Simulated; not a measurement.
## Sn2Pt: the effect of functional

Crystal: Sn2Pt.

```xyz
3
Lattice="0.0000 3.1469 3.1469 3.1469 0.0000 3.1469 3.1469 3.1469 0.0000" Properties=species:S:1:pos:R:3 pbc="T T T"
Pt    0.0000    0.0000    0.0000
Sn    4.7204    4.7204    4.7204
Sn    1.5735    1.5735    1.5735
```

The cell isn't the ideal one: volume scaled by 0.94.

Alike in all runs:

```yaml
Program: an electronic-structure code
Task: single point
Potentials_or_basis: built-in PAW
k_mesh: 7 × 7 × 7
Occupations: fermi-dirac, width 0.05 eV
Spin: no spin polarisation
```

```tsv
functional	cutoff	pressure (GPa)
LDA	420 eV (not typed: the program's choice for these potentials)	7.2
PBE	420 eV (not typed: the program's choice for these potentials)	?
PBEsol	420 eV (not typed: the program's choice for these potentials)	10.2
r2SCAN	500 eV (not typed: the program's choice for these potentials)	12.0
```

Problem. What does the run with functional PBE give?

Solution. Pressure 15.6 GPa.

Caveats: the PAW data sets come from PBE, with cores solved anew for the run's functional, which leaves a small shift of forces and pressure (some runs).

Wall-clock times with 3 atoms in the input: PBEsol single point, 1.1 s; PBE single point, 1.3 s; LDA single point, 1.5 s; r2SCAN single point, 3.2 s. They ran on 2 threads of Arm Neoverse V2. The times give a sense of scale, and aren't a controlled comparison. The hosts were shared, and the program was a development build.
